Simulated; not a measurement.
HgS (P3_221), phonons: input and output

Computed with r²SCAN, all-electron LAPW, scalar-relativistic; not a measurement.

The cell comes from a PAW relaxation under the same functional.

Command line:

```sh
dft run input.yaml --threads 2 --pin off --max-ram 6144MiB --backend cpu --events-out ev --progress --plain --runs-dir out
```

input.yaml:

```yaml
crystal:
  lattice:
    - [4.26676874062, 0.0, 0.0]
    - [-2.13338437031, 3.69513012145, 0.0]
    - [0.0, 0.0, 9.63753676115]
  atoms:
    - { symbol: Hg, position: [0.745383859616, 0.0, 0.666666666667] }
    - { symbol: Hg, position: [0.0, 0.745383859616, 0.333333333333] }
    - { symbol: Hg, position: [0.254616140384, 0.254616140384, 0.0] }
    - { symbol: S, position: [0.471980811059, 0.0, 0.166666666667] }
    - { symbol: S, position: [0.0, 0.471980811059, 0.833333333333] }
    - { symbol: S, position: [0.528019188941, 0.528019188941, 0.5] }
kpoints:
  mp_grid: { grid: [6, 6, 2] }
scf:
  occupations: { method: fixed }
hamiltonian:
  xc: r2scan
  pseudopotentials: { kind: all_electron, lapw: { basis_error: 0.0005 } }
phonons:
  supercell: [1, 1, 1]
```

The program printed:

```
Warning: RAYON_NUM_THREADS=2 ignored (pool sized by the plan → 2); use --threads N
LAPW: plane waves up to 9.448 Å⁻¹, error target 5.0e-4 eV per atom; small_component_spin mean_spin; S in spheres of 1.003 Å, 14 of its electrons in bands, Dirac shells []; Hg in spheres of 1.299 Å, 44 of its electrons in bands, ...
Engine: dft, x86_64-unknown-linux-gnu
Pseudopotentials: kind: all_electron
Pseudopotential: Hg, LAPW, valence charge 44, lapw/all_electron/scalar/gaussian/Hg, Koelling and Harmon's equation, gaussian nucleus
Pseudopotential: S, LAPW, valence charge 14, lapw/all_electron/scalar/gaussian/S, Koelling and Harmon's equation, gaussian nucleus
Functional definition: r2SCAN
  parameter k0 = 0.174
  parameter k1 = 0.065
  parameter a1 = 4.9479
  exchange = r2scan_x(k0 = k0, k1 = k1, a1 = a1)
  correlation = r2scan_c
davidson cushion auto → on  (no smearing: the cushion is to keep the highest requested band from converging to the state above it; pin scf.eigensolver.cushion to override)
Crystal: 6 atoms, lattice volume = 151.948 Å³
Basis set: ecut = 340.128521396146 eV, 2177 PW (Γ), exchange–correlation at level 3
Bands: 105, of which v1, the nominal top of the filled ones, is band 87 counted from 1 (86 counted from 0)
Symmetry: 6 space group operations
k-points: 14 of 72 (time reversal used)
Non-local potential: Hg, projectors of the file, none
Non-local potential: S, projectors of the file, none
Initial density: superposition of atomic densities (chi_scale 0.1, normalization cell, long waves kept (reshape's long-wave potential 0.00 eV rms))
Initial wavefunctions: plane waves of lowest kinetic energy (no species holds an atomic orbital)
Functional: x = r2scan, c = r2scan; τ floored in thin density (d = 2e-4 eV/Å³)
iter 1 solved again at ethr=2.42e-3 eV; its pass at ethr=1.00e-1 eV (dr2=4.21e0 eV) is discarded
SCF iter   1: F=—  HF=-1634280.659092 eV  |F-HF|=—  |Δ(HF+E_count)|=         —  Δρ=3.61e-2  dr2=4.22e0  dr2_τ=8.66e0  ethr=2.42e-3  ⟨swp⟩=2.0  Hψ=9109  notcnv=0
preconditioner: auto → Resta (q_TF=auto, 2.791 Å⁻¹)  ε∞=3.7  [insulator: Δε(μ)=2.289 eV  Ē_g=13.407 eV  n_scr=50 (ndim 8)  ℏωp=22.1 eV  f_vac=0.242  ε∞_Penn≈3.7]
SCF iter   2: F=—  HF=-1634279.477283 eV  |F-HF|=—  |Δ(HF+E_count)|=    1.18e0  Δρ=1.57e-2  dr2=7.09e-1  dr2_τ=2.38e-1  ethr=2.42e-3  ⟨swp⟩=3.0  Hψ=4411  notcnv=0
SCF iter   3: F=—  HF=-1634279.435337 eV  |F-HF|=—  |Δ(HF+E_count)|=   4.19e-2  Δρ=8.13e-3  dr2=1.80e-1  dr2_τ=9.52e-1  ethr=4.07e-4  ⟨swp⟩=3.0  Hψ=4400  notcnv=0
iter 4 solved again at ethr=5.19e-6 eV; its pass at ethr=1.03e-4 eV (dr2=9.03e-3 eV) is discarded
SCF iter   4: F=—  HF=-1634279.443692 eV  |F-HF|=—  |Δ(HF+E_count)|=         —  Δρ=2.58e-3  dr2=9.01e-3  dr2_τ=8.35e-1  ethr=5.19e-6  ⟨swp⟩=2.0  Hψ=7862  notcnv=0
the basis was enlarged: its passes take 3.8 MiB over the memory plan, 2 of 2 planned eigensolver slots
SCF iter   5: F=—  HF=-1634279.445581 eV  |F-HF|=—  |Δ(HF+E_count)|=   1.89e-3  Δρ=9.25e-4  dr2=1.18e-3  dr2_τ=1.70e-5  ethr=5.18e-6  ⟨swp⟩=3.0  Hψ=4748  notcnv=0
SCF iter   6: F=—  HF=-1634279.447049 eV  |F-HF|=—  |Δ(HF+E_count)|=   1.47e-3  Δρ=2.70e-4  dr2=1.34e-4  dr2_τ=8.15e-4  ethr=6.77e-7  ⟨swp⟩=3.0  Hψ=4796  notcnv=0
[... 67 lines left out ...]
iter 4 solved again at ethr=1.41e-10 eV; its pass at ethr=1.48e-9 eV (dr2=2.45e-7 eV) is discarded
SCF iter   4: F=—  HF=-1634279.446855 eV  |F-HF|=—  |Δ(HF+E_count)|=   2.50e-7  Δρ=9.48e-6  dr2=2.45e-7  dr2_τ=1.43e-6  ethr=1.41e-10  ⟨swp⟩=2.0  Hψ=22636  notcnv=0
SCF iter   5: F=—  HF=-1634279.446855 eV  |F-HF|=—  |Δ(HF+E_count)|=   6.03e-8  Δρ=3.57e-6  dr2=2.28e-8  dr2_τ=1.63e-6  ethr=1.41e-10  ⟨swp⟩=3.0  Hψ=13348  notcnv=0
SCF iter   6: F=—  HF=-1634279.446855 eV  |F-HF|=—  |Δ(HF+E_count)|=   1.44e-8  Δρ=1.78e-6  dr2=5.09e-9  dr2_τ=6.87e-8  ethr=2.46e-11 (applied; sched 1.31e-11)  ⟨swp⟩=3.0  Hψ=12989  notcnv=0
SCF iter   7: F=-1634279.446855 eV  HF=-1634279.446855 eV  |F-HF|=2.33e-10  |Δ(HF+E_count)|=   4.89e-9  Δρ=5.28e-7  dr2=5.18e-10  dr2_τ=8.67e-10  ethr=2.39e-11 (applied; sched 2.92e-12)  ⟨swp⟩=3.0  Hψ=12515  notcnv=0
SCF 7 converged in 7 iterations: F = -1634279.446855 eV  dr2 = 5.18e-10
iter 1 solved again at ethr=6.45e-8 eV; its pass at ethr=1.00e-1 eV (dr2=1.12e-4 eV) is discarded
SCF iter   1: F=—  HF=-1634279.446844 eV  |F-HF|=—  |Δ(HF+E_count)|=         —  Δρ=1.67e-4  dr2=8.15e-5  dr2_τ=3.77e-6  ethr=6.45e-8  ⟨swp⟩=5.0  Hψ=33886  notcnv=0
preconditioner: auto → Resta (q_TF=auto, 2.791 Å⁻¹)  ε∞=3.6  [insulator: Δε(μ)=1.950 eV  Ē_g=13.835 eV  n_scr=50 (ndim 8)  ℏωp=22.1 eV  f_vac=0.254  ε∞_Penn≈3.6]
SCF iter   2: F=—  HF=-1634279.446836 eV  |F-HF|=—  |Δ(HF+E_count)|=   8.54e-6  Δρ=9.29e-5  dr2=2.05e-5  dr2_τ=8.82e-7  ethr=4.69e-8  ⟨swp⟩=3.0  Hψ=12558  notcnv=0
SCF iter   3: F=—  HF=-1634279.446837 eV  |F-HF|=—  |Δ(HF+E_count)|=   9.19e-7  Δρ=2.85e-5  dr2=2.52e-6  dr2_τ=8.03e-7  ethr=1.18e-8  ⟨swp⟩=3.0  Hψ=13208  notcnv=0
iter 4 solved again at ethr=1.39e-10 eV; its pass at ethr=1.45e-9 eV (dr2=2.42e-7 eV) is discarded
SCF iter   4: F=—  HF=-1634279.446837 eV  |F-HF|=—  |Δ(HF+E_count)|=   2.70e-7  Δρ=9.43e-6  dr2=2.42e-7  dr2_τ=1.29e-6  ethr=1.39e-10  ⟨swp⟩=2.0  Hψ=22632  notcnv=0
SCF iter   5: F=—  HF=-1634279.446837 eV  |F-HF|=—  |Δ(HF+E_count)|=   4.84e-8  Δρ=3.50e-6  dr2=2.21e-8  dr2_τ=1.53e-6  ethr=1.39e-10  ⟨swp⟩=3.0  Hψ=13358  notcnv=0
SCF iter   6: F=—  HF=-1634279.446837 eV  |F-HF|=—  |Δ(HF+E_count)|=   4.19e-9  Δρ=1.74e-6  dr2=4.90e-9  dr2_τ=7.41e-8  ethr=2.46e-11 (applied; sched 1.27e-11)  ⟨swp⟩=3.0  Hψ=12985  notcnv=0
SCF iter   7: F=-1634279.446837 eV  HF=-1634279.446837 eV  |F-HF|=2.56e-9  |Δ(HF+E_count)|=  4.66e-10  Δρ=5.25e-7  dr2=5.09e-10  dr2_τ=8.55e-10  ethr=2.38e-11 (applied; sched 2.81e-12)  ⟨swp⟩=3.0  Hψ=12480  notcnv=0
SCF 8 converged in 7 iterations: F = -1634279.446837 eV  dr2 = 5.09e-10
SCF converged after 2 iterations
Free energy (F): -1634279.447159 eV
Harris-Foulkes:  -1634279.447159 eV  (|F-HF|=1.63e-9)
Internal energy: -1634279.447159 eV  (E = F + TS)
E sigma→0 (E₀):  -1634279.447159 eV
Fermi energy:    9.234861 eV
--- Per-component energies (eV) ---
  E_band       = -18926.653103
  E_kinetic    = 1864865.664584
  E_xc         = -32706.202838
  E_electrostatic = -3466438.908906  (all electrons and nuclei)
  E_smearing   = -0.000000  (= −TS)
  E_closure    = 0.000000  (closes the sum)
  Σ components = -1634279.447159   (vs F -1634279.447159, Δ=0.00e0)
  Basis errors (estimates in eV, not in F): energy 4.1e-4 per atom: plane waves 3.9e-4 (2.1e-4 summed), levels above the bands 0.0e0, relativity 6.9e-7, radial functions 2.3e-5, core shells 2.6e-7; eigenvalues (radial functions ...
--- Forces (eV/Å), atoms counted from 1 ---
  atom   1  Hg     0.00138493    -0.00000000    -0.00000000
  atom   2  Hg    -0.00069247     0.00119939     0.00000000
  atom   3  Hg    -0.00069247    -0.00119939    -0.00000000
  atom   4  S     -0.00884004     0.00000000     0.00000000
  atom   5  S      0.00442002    -0.00765570     0.00000000
  atom   6  S      0.00442002     0.00765570     0.00000000
  max |Σ_I F_I| component: 9.25e-18 eV/Å
--- Phonons: 6 displaced members + reference (amplitude 0.01 Å, Σ member SCF iterations 46) ---
  symmetry images taken by strict's conditions (phonons.symmetry_images: auto; settled by no image being taken that strict refuses)
  ASR residual: 1.527e-3 → 0.000e0 eV/Å²; symmetrization residual: 9.764e-4 eV/Å²
  largest component of a force at the reference: 8.8e-3 eV/Å
  ASR residual per site (eV/Å²): 1.32e-3 1.32e-3 1.32e-3 1.53e-3 1.53e-3 1.53e-3
  Γ frequencies (cm⁻¹): 0.00 0.00 0.00 36.80 43.20 43.20 48.13 86.65 86.65 95.63 102.06 102.06 268.30 291.27 291.27 342.38 345.49 345.49
  density of states and harmonic sums: on the 17×17×7 q-mesh, interpolated from the force constants of a 1×1×1 supercell (no non-analytic term)
  largest difference from the sums on the solved wave vectors: F 3.83e-1 eV, S 4.76e-4 and C_V 9.53e-5 eV/K
```

The calculation finished and met its thresholds.

Zone-centre phonons:

Harmonic phonons of a crystal by Kohn-Sham DFT at the given cell, standard atomic masses, acoustic sum rule imposed; negative wavenumbers are unstable modes; optical zone-centre levels upwards with Mulliken labels, activity, and the element with most of the kinetic energy.

| Quantity | Value |
| --- | --- |
| Point group | 32 |

```csv
number,phonon wavenumber (cm⁻¹),label,infrared,raman,lead element
1,36.8,A2,yes,no,Hg
2,43.2,E,yes,yes,Hg
3,48.1,A1,no,yes,Hg
4,86.6,E,yes,yes,Hg
5,95.6,A2,yes,no,S
6,102.1,E,yes,yes,S
7,268.3,A1,no,yes,S
8,291.3,E,yes,yes,S
9,342.4,A2,yes,no,S
10,345.5,E,yes,yes,S
```

Keep in mind: no spin-orbit coupling on heavy atoms; no dispersion correction, so the spacing and stiffness between layers or molecules are poor; zone-boundary modes aren't tested; no LO-TO term at the zone centre.

Time and hardware: 11 min on 2 threads of Intel(R) Xeon(R) 6975P-C (Granite Rapids) (shared host), peak memory 1.8 GiB.
